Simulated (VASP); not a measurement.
# BN: a run that fails (excitations by TDDFT)

BN, P6_3mc (no. 186), 4 atoms in the cell. PBE, TDDFT by the Casida equation; PAW potentials N_GW, B_GW (PBE set).

INCAR.step1:
```
SYSTEM = BN
PREC = Accurate ; ENCUT = 420
ISMEAR = 0 ; SIGMA = 0.02
EDIFF = 1E-7 ; LASPH = .TRUE.
KPAR = 4 ; LWAVE = .TRUE.
LCHARG = .FALSE. ; LOPTICS = .TRUE.
ALGO = Normal ; NBANDS = 28
NEDOS = 2000 ; CSHIFT = 0.1
GGA = PE
```

INCAR.step2:
```
SYSTEM = BN
PREC = Accurate ; ENCUT = 420
ISMEAR = 0 ; SIGMA = 0.02
EDIFF = 1E-7 ; LASPH = .TRUE.
KPAR = 4 ; LWAVE = .FALSE.
LCHARG = .FALSE. ; ALGO = TDHF
NBANDS = 28 ; NBANDSO = 3
NBANDSV = 400 ; IBSE = 2
NBSEEIG = 4 ; LHARTREE = .TRUE.
LADDER = .FALSE. ; LFXC = .TRUE.
ENCUTGW = 150 ; GGA = PE
PRECFOCK = Normal ; ANTIRES = 0
OMEGAMAX = 25 ; CSHIFT = 0.15
NOMEGA = 1000 ; ISTART = 1
```

KPOINTS:
```
Automatic mesh
0
Gamma
  6 6 4
  0 0 0
```

POSCAR:
```
BN
1.0
    2.5539396017      0.0000000000      0.0000000000
   -1.2769698009      2.2117765748      0.0000000000
    0.0000000000      0.0000000000      4.2268550000
N B
2 2
Direct
    0.3333333333      0.6666666667      0.1252760000
    0.6666666667      0.3333333333      0.6252760000
    0.3333333333      0.6666666667      0.4997240000
    0.6666666667      0.3333333333      0.9997240000
```

Commands (each step's output is kept before the next begins):
```
cat potpaw_PBE.64/N_GW/POTCAR potpaw_PBE.64/B_GW/POTCAR > POTCAR
cp INCAR.step1 INCAR
mpirun -np 4 vasp_std > vasp.out
cp INCAR.step2 INCAR
mpirun -np 4 vasp_std > vasp.out
```

VASP's last message:
```
The number of conduction bands in the BSE kernel exeeds NBANDS.Reduce NBANDSV or redo the preceeding steps with larger NBANDS
```

## What went wrong?

Cause: more empty bands asked for than the orbitals hold.

Changes that mend it:
```
(step 2)
- NBANDSV = 400
+ NBANDSV = 8
```
